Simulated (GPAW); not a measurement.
# CsH (Fm-3m) in GPAW: further runs

One crystal, CsH, is run at these levels: PBEsol; tasks: relaxation of cell and atoms.

Program: GPAW 26.7.0. These are calculated values, not measurements. Logs are shortened: lines on timing, memory, paths and dates and some standing lists are left out, and cuts for length are marked. The log counts tension as positive stress, the text compression.

## Step 1: The crystal as given

The structure is cubic, space group Fm-3m (No. 225). Conventional cell: a = 6.376 Å, b = 6.376 Å, c = 6.376 Å, α = 90.00°, β = 90.00°, γ = 90.00°. Cs (site symmetry m-3m) has 6 H at 3.19 Å as nearest neighbours. Around H (site symmetry m-3m) lie 6 Cs at 3.19 Å.

## Step 2: Relaxation of cell and atoms, PBEsol, target pressure 20 GPa, at which the enthalpy is minimised

run.py reads:

```python
from ase import Atoms
from ase.filters import FrechetCellFilter
from ase.io import write
from ase.optimize import BFGS
from ase.units import GPa
from gpaw import GPAW, PW, setup_paths

setup_paths.insert(0, '.')

atoms = Atoms(['Cs', 'H'],
              cell=[[0.0, 3.188, 3.188],
                    [3.188, 0.0, 3.188],
                    [3.188, 3.188, 0.0]],
              scaled_positions=[[0.0, 0.0, 0.0],
                                [0.5, 0.5, 0.5]],
              pbc=True)

calc = GPAW(mode=PW(600),
            xc='PBEsol',
            kpts={'size': (7, 7, 7), 'gamma': True},
            occupations={'name': 'fermi-dirac', 'width': 0.05},
            nbands=13,
            convergence={'density': 1e-05, 'forces': 0.0001},
            maxiter=150,
            txt='gpaw.txt')
atoms.calc = calc
opt = BFGS(FrechetCellFilter(atoms, scalar_pressure=20 * GPa), trajectory='relax.traj', logfile='-')
done = opt.run(fmax=0.02, steps=60)
calc.write('gs.gpw')
write('result.traj', atoms)
print('Converged:', done)
print('Cell:', atoms.cell.cellpar().round(4))
print('Volume:', round(atoms.get_volume(), 4))
print(atoms.get_scaled_positions().round(5))
```

Potentials or basis: PAW data sets generated in the run's folder for this functional, pw.

Started as:

```bash
gpaw-setup -f PBEsol Cs H
OMP_NUM_THREADS=1 python run.py
```

gpaw.txt:

```text
__  _  _
 | _ |_)|_||  |
 |__||  | ||/\| - 26.7.0

Input parameters:
  mode=PW(ecut=600.0),
  convergence={'density': 1e-05, 'forces': 0.0001},
  kpts=MonkhorstPack(size=(7, 7, 7), gamma=True),
  maxiter=150,
  nbands=13,
  occupations=Occupations(name='fermi-dirac', width=0.05),
  xc=XC(name='PBEsol')

Diagonalizing LCAO Hamiltonian
Converting LCAO to pw mode

                 H

       Cs

Atoms  # Å, Bohr magnetons
|   | symbol |        x |        y |        z |    initial magnetic moments |
|---|--------|----------|----------|----------|-----------------------------|
| 0 |     Cs | 0.000000 | 0.000000 | 0.000000 | ( 0.0000,  0.0000,  0.0000) |
| 1 |      H | 3.188000 | 3.188000 | 3.188000 | ( 0.0000,  0.0000,  0.0000) |

Unit cell  # Å
| periodic |        x |        y |        z |  lengths |    angles |
|----------|----------|----------|----------|----------|-----------|
|      yes | 0.000000 | 3.188000 | 3.188000 | 4.508513 | 60.000000 |
|      yes | 3.188000 | 0.000000 | 3.188000 | 4.508513 | 60.000000 |
|      yes | 3.188000 | 3.188000 | 0.000000 | 4.508513 | 60.000000 |

Number of symmetries: 48
Symmetry operations  # r_c * U_cc + t_c -> r_c
|    | kind |            matrix            |
|----|------|------------------------------|
|  0 |  σ   |  1, 0, 0,  1, 0,-1,  1,-1, 0 |
|  1 |  C2  |  1, 0, 0,  1,-1, 0,  1, 0,-1 |
|  2 |  E   |  1, 0, 0,  0, 1, 0,  0, 0, 1 |
|  3 |  σ   |  1, 0, 0,  0, 0, 1,  0, 1, 0 |
|  4 |  C4  |  1, 0,-1,  1, 0, 0,  1,-1, 0 |
|  5 |  S6  |  1, 0,-1,  1,-1, 0,  1, 0, 0 |
|  6 |  σ   |  1, 0,-1,  0, 1,-1,  0, 0,-1 |
|  7 |  C3  |  1, 0,-1,  0, 0,-1,  0, 1,-1 |
|  8 |  S6  |  1,-1, 0,  1, 0, 0,  1, 0,-1 |
|  9 |  C4  |  1,-1, 0,  1, 0,-1,  1, 0, 0 |
| 10 |  C3  |  1,-1, 0,  0,-1, 1,  0,-1, 0 |
| 11 |  σ   |  1,-1, 0,  0,-1, 0,  0,-1, 1 |
| 12 |  σ   |  0, 1, 0,  1, 0, 0,  0, 0, 1 |
| 13 |  C4  |  0, 1, 0,  0, 1,-1, -1, 1, 0 |
[... 235 lines left out ...]
                H

       Cs

Atoms  # Å, Bohr magnetons
|   | symbol |         x |        y |        z |    initial magnetic moments |
|---|--------|-----------|----------|----------|-----------------------------|
| 0 |     Cs | -0.000000 | 0.000000 | 0.000000 | ( 0.0000,  0.0000,  0.0000) |
| 1 |      H |  3.094956 | 3.094956 | 3.094956 | ( 0.0000,  0.0000,  0.0000) |

Unit cell  # Å
| periodic |         x |         y |         z |  lengths |    angles |
|----------|-----------|-----------|-----------|----------|-----------|
|      yes | -0.000000 |  3.094956 |  3.094956 | 4.376928 | 60.000000 |
|      yes |  3.094956 | -0.000000 |  3.094956 | 4.376928 | 60.000000 |
|      yes |  3.094956 |  3.094956 | -0.000000 | 4.376928 | 60.000000 |

Number of symmetries: 48
Symmetry operations  # r_c * U_cc + t_c -> r_c
|    | kind |            matrix            |
|----|------|------------------------------|
|  0 |  σ   |  1, 0, 0,  1, 0,-1,  1,-1, 0 |
|  1 |  C2  |  1, 0, 0,  1,-1, 0,  1, 0,-1 |
|  2 |  E   |  1, 0, 0,  0, 1, 0,  0, 0, 1 |
|  3 |  σ   |  1, 0, 0,  0, 0, 1,  0, 1, 0 |
|  4 |  C4  |  1, 0,-1,  1, 0, 0,  1,-1, 0 |
|  5 |  S6  |  1, 0,-1,  1,-1, 0,  1, 0, 0 |
|  6 |  σ   |  1, 0,-1,  0, 1,-1,  0, 0,-1 |
|  7 |  C3  |  1, 0,-1,  0, 0,-1,  0, 1,-1 |
|  8 |  S6  |  1,-1, 0,  1, 0, 0,  1, 0,-1 |
|  9 |  C4  |  1,-1, 0,  1, 0,-1,  1, 0, 0 |
| 10 |  C3  |  1,-1, 0,  0,-1, 1,  0,-1, 0 |
| 11 |  σ   |  1,-1, 0,  0,-1, 0,  0,-1, 1 |
| 12 |  σ   |  0, 1, 0,  1, 0, 0,  0, 0, 1 |
| 13 |  C4  |  0, 1, 0,  0, 1,-1, -1, 1, 0 |
[... 219 lines left out ...]
Stress tensor  # eV/Ang^3
|         x |         y |         z |
|-----------|-----------|-----------|
| -0.002301 | -0.000000 | -0.000000 |
| -0.000000 | -0.002301 |  0.000000 |
| -0.000000 |  0.000000 | -0.002301 |

Forces  # eV/Ang
|       x |        y |        z |
|---------|----------|----------|
| 0.00000 | -0.00000 | -0.00000 |  # Cs   0
| 0.00000 | -0.00000 | -0.00000 |  # H    1

Interpolating wave functions to new cell

                H

       Cs

Atoms  # Å, Bohr magnetons
|   | symbol |         x |         y |        z |    initial magnetic moments |
|---|--------|-----------|-----------|----------|-----------------------------|
| 0 |     Cs | -0.000000 | -0.000000 | 0.000000 | ( 0.0000,  0.0000,  0.0000) |
| 1 |      H |  2.800432 |  2.800432 | 2.800432 | ( 0.0000,  0.0000,  0.0000) |

Unit cell  # Å
| periodic |         x |        y |        z |  lengths |    angles |
|----------|-----------|----------|----------|----------|-----------|
|      yes | -0.000000 | 2.800432 | 2.800432 | 3.960408 | 60.000000 |
|      yes |  2.800432 | 0.000000 | 2.800432 | 3.960408 | 60.000000 |
|      yes |  2.800432 | 2.800432 | 0.000000 | 3.960408 | 60.000000 |

Number of symmetries: 48
Symmetry operations  # r_c * U_cc + t_c -> r_c
|    | kind |            matrix            |
|----|------|------------------------------|
|  0 |  σ   |  1, 0, 0,  1, 0,-1,  1,-1, 0 |
|  1 |  C2  |  1, 0, 0,  1,-1, 0,  1, 0,-1 |
|  2 |  E   |  1, 0, 0,  0, 1, 0,  0, 0, 1 |
|  3 |  σ   |  1, 0, 0,  0, 0, 1,  0, 1, 0 |
|  4 |  C4  |  1, 0,-1,  1, 0, 0,  1,-1, 0 |
|  5 |  S6  |  1, 0,-1,  1,-1, 0,  1, 0, 0 |
|  6 |  σ   |  1, 0,-1,  0, 1,-1,  0, 0,-1 |
|  7 |  C3  |  1, 0,-1,  0, 0,-1,  0, 1,-1 |
|  8 |  S6  |  1,-1, 0,  1, 0, 0,  1, 0,-1 |
|  9 |  C4  |  1,-1, 0,  1, 0,-1,  1, 0, 0 |
| 10 |  C3  |  1,-1, 0,  0,-1, 1,  0,-1, 0 |
| 11 |  σ   |  1,-1, 0,  0,-1, 0,  0,-1, 1 |
| 12 |  σ   |  0, 1, 0,  1, 0, 0,  0, 0, 1 |
| 13 |  C4  |  0, 1, 0,  0, 1,-1, -1, 1, 0 |
[... 235 lines left out ...]
               H

       Cs

Atoms  # Å, Bohr magnetons
|   | symbol |         x |         y |         z |    initial magnetic moments |
|---|--------|-----------|-----------|-----------|-----------------------------|
| 0 |     Cs | -0.000000 | -0.000000 | -0.000000 | ( 0.0000,  0.0000,  0.0000) |
| 1 |      H |  2.533935 |  2.533935 |  2.533935 | ( 0.0000,  0.0000,  0.0000) |

Unit cell  # Å
| periodic |         x |         y |         z |  lengths |    angles |
|----------|-----------|-----------|-----------|----------|-----------|
|      yes | -0.000000 |  2.533935 |  2.533935 | 3.583526 | 60.000000 |
|      yes |  2.533935 | -0.000000 |  2.533935 | 3.583526 | 60.000000 |
|      yes |  2.533935 |  2.533935 | -0.000000 | 3.583526 | 60.000000 |

Number of symmetries: 48
Symmetry operations  # r_c * U_cc + t_c -> r_c
|    | kind |            matrix            |
|----|------|------------------------------|
|  0 |  σ   |  1, 0, 0,  1, 0,-1,  1,-1, 0 |
|  1 |  C2  |  1, 0, 0,  1,-1, 0,  1, 0,-1 |
|  2 |  E   |  1, 0, 0,  0, 1, 0,  0, 0, 1 |
|  3 |  σ   |  1, 0, 0,  0, 0, 1,  0, 1, 0 |
|  4 |  C4  |  1, 0,-1,  1, 0, 0,  1,-1, 0 |
|  5 |  S6  |  1, 0,-1,  1,-1, 0,  1, 0, 0 |
|  6 |  σ   |  1, 0,-1,  0, 1,-1,  0, 0,-1 |
|  7 |  C3  |  1, 0,-1,  0, 0,-1,  0, 1,-1 |
|  8 |  S6  |  1,-1, 0,  1, 0, 0,  1, 0,-1 |
|  9 |  C4  |  1,-1, 0,  1, 0,-1,  1, 0, 0 |
| 10 |  C3  |  1,-1, 0,  0,-1, 1,  0,-1, 0 |
| 11 |  σ   |  1,-1, 0,  0,-1, 0,  0,-1, 1 |
| 12 |  σ   |  0, 1, 0,  1, 0, 0,  0, 0, 1 |
| 13 |  C4  |  0, 1, 0,  0, 1,-1, -1, 1, 0 |
[... 200 lines left out ...]
|------------|---------------|-----------|
|          0 |       -12.983 |     2.000 |
|          1 |         2.638 |     2.000 |
|          2 |         2.638 |     2.000 |
|          3 |         2.638 |     2.000 |
|          4 |         7.299 |     2.000 |
|          5 |        14.715 |     0.000 |
|          6 |        14.715 |     0.000 |
|          7 |        14.715 |     0.000 |
|          8 |        18.351 |     0.000 |
|          9 |        18.351 |     0.000 |
|         10 |        18.554 |     0.000 |
|         11 |        18.887 |     0.000 |
|         12 |        21.199 |     0.000 |

Gap: 0.665 eV
Transition (v -> c):
  (s=0, k=19, n=4, [0.43, 0.43, 0.43]) -> (s=0, k=16, n=5, [0.43, 0.43, 0.00])
Direct/indirect transitions are different
Direct gap: 1.107 eV
Transition at: (s=0, k=19, n=4, [0.43, 0.43, 0.43])

Stress tensor  # eV/Ang^3
|         x |         y |         z |
|-----------|-----------|-----------|
| -0.132390 | -0.000000 | -0.000000 |
| -0.000000 | -0.132390 | -0.000000 |
| -0.000000 | -0.000000 | -0.132390 |

Forces  # eV/Ang
|        x |       y |        z |
|----------|---------|----------|
| -0.00000 | 0.00000 | -0.00000 |  # Cs   0
|  0.00000 | 0.00000 | -0.00000 |  # H    1

Interpolating wave functions to new cell

               H

       Cs

Atoms  # Å, Bohr magnetons
|   | symbol |         x |         y |         z |    initial magnetic moments |
|---|--------|-----------|-----------|-----------|-----------------------------|
| 0 |     Cs | -0.000000 | -0.000000 | -0.000000 | ( 0.0000,  0.0000,  0.0000) |
| 1 |      H |  2.549589 |  2.549589 |  2.549589 | ( 0.0000,  0.0000,  0.0000) |

Unit cell  # Å
| periodic |         x |        y |        z |  lengths |    angles |
|----------|-----------|----------|----------|----------|-----------|
|      yes | -0.000000 | 2.549589 | 2.549589 | 3.605664 | 60.000000 |
|      yes |  2.549589 | 0.000000 | 2.549589 | 3.605664 | 60.000000 |
|      yes |  2.549589 | 2.549589 | 0.000000 | 3.605664 | 60.000000 |

Number of symmetries: 48
Symmetry operations  # r_c * U_cc + t_c -> r_c
|    | kind |            matrix            |
|----|------|------------------------------|
|  0 |  σ   |  1, 0, 0,  1, 0,-1,  1,-1, 0 |
|  1 |  C2  |  1, 0, 0,  1,-1, 0,  1, 0,-1 |
|  2 |  E   |  1, 0, 0,  0, 1, 0,  0, 0, 1 |
|  3 |  σ   |  1, 0, 0,  0, 0, 1,  0, 1, 0 |
|  4 |  C4  |  1, 0,-1,  1, 0, 0,  1,-1, 0 |
|  5 |  S6  |  1, 0,-1,  1,-1, 0,  1, 0, 0 |
|  6 |  σ   |  1, 0,-1,  0, 1,-1,  0, 0,-1 |
|  7 |  C3  |  1, 0,-1,  0, 0,-1,  0, 1,-1 |
|  8 |  S6  |  1,-1, 0,  1, 0, 0,  1, 0,-1 |
|  9 |  C4  |  1,-1, 0,  1, 0,-1,  1, 0, 0 |
| 10 |  C3  |  1,-1, 0,  0,-1, 1,  0,-1, 0 |
| 11 |  σ   |  1,-1, 0,  0,-1, 0,  0,-1, 1 |
| 12 |  σ   |  0, 1, 0,  1, 0, 0,  0, 0, 1 |
| 13 |  C4  |  0, 1, 0,  0, 1,-1, -1, 1, 0 |
[... 199 lines left out ...]
|------------|---------------|-----------|
|          0 |       -13.154 |     2.000 |
|          1 |         2.353 |     2.000 |
|          2 |         2.353 |     2.000 |
|          3 |         2.353 |     2.000 |
|          4 |         7.035 |     2.000 |
|          5 |        14.472 |     0.000 |
|          6 |        14.472 |     0.000 |
|          7 |        14.472 |     0.000 |
|          8 |        18.041 |     0.000 |
|          9 |        18.041 |     0.000 |
|         10 |        18.317 |     0.000 |
|         11 |        18.521 |     0.000 |
|         12 |        20.902 |     0.000 |

Gap: 0.756 eV
Transition (v -> c):
  (s=0, k=19, n=4, [0.43, 0.43, 0.43]) -> (s=0, k=16, n=5, [0.43, 0.43, 0.00])
Direct/indirect transitions are different
Direct gap: 1.136 eV
Transition at: (s=0, k=19, n=4, [0.43, 0.43, 0.43])

Stress tensor  # eV/Ang^3
|         x |         y |         z |
|-----------|-----------|-----------|
| -0.123914 | -0.000000 |  0.000000 |
| -0.000000 | -0.123914 |  0.000000 |
|  0.000000 |  0.000000 | -0.123914 |

Forces  # eV/Ang
|       x |        y |        z |
|---------|----------|----------|
| 0.00000 |  0.00000 | -0.00000 |  # Cs   0
| 0.00000 | -0.00000 |  0.00000 |  # H    1

# Writing to gs.gpw (mode='')
```

Run time: 36 s. Hardware: 1 thread of Intel Xeon Platinum 8488C (Sapphire Rapids), shared host; peak memory 0.18 GiB.

What came out:

```
Free energy                                            : -3.6033 eV
Relaxed volume                                         : 16.57 Å³/atom
Relaxed cell                                           : a = 3.606 Å, b = 3.606 Å, c = 3.606 Å, α = 60.00°, β = 60.00°, γ = 60.00°
Space group after relaxing (to 0.05 Å)                 : Fm-3m (No. 225)
Energy change on relaxing (the enthalpy is what falls) : +531.6 meV/atom
Ionic steps                                            : 5
Pressure after relaxing                                : 19.9 GPa
Band gap on the k mesh                                 : 0.76 eV, indirect (least direct gap 1.14 eV)
```

Step by step:
```
step  energy change (eV)  largest force (eV/Å)  pressure (GPa)  volume (Å³)
   1              0.0000                0.0000           -0.51        64.80
   2             -0.0024                0.0000            0.37        59.29
   3              0.2631                0.0000            6.33        43.92
   4              1.1412                0.0000           21.21        32.54
   5              1.0632                0.0000           19.85        33.15
```

Final structure:
```xyz
2
Lattice="0.0000 2.5496 2.5496 2.5496 0.0000 2.5496 2.5496 2.5496 0.0000" Properties=species:S:1:pos:R:3 pbc="T T T"
Cs    0.0000    0.0000    0.0000
H     2.5496    2.5496    2.5496
```

Levels at points of the mesh, in eV from the valence-band top:
```csv
k point,band 2,band 3,band 4,band 5,band 6,band 7,band 8,band 9
"(0.00, 0.00, 0.00)",-7.59,-7.59,-7.59,-2.90,4.53,4.53,4.53,8.10
```

Caveat: the real-space grid changes only in steps as the cell moves; the volume moved by over 15 % at a fixed basis, so the end points are rough; spin-orbit coupling is left out, which moves the levels of the heavy elements; an odd mesh through Γ misses points on the zone boundary, where band edges often lie.

(Continued in part 2 of 2.)
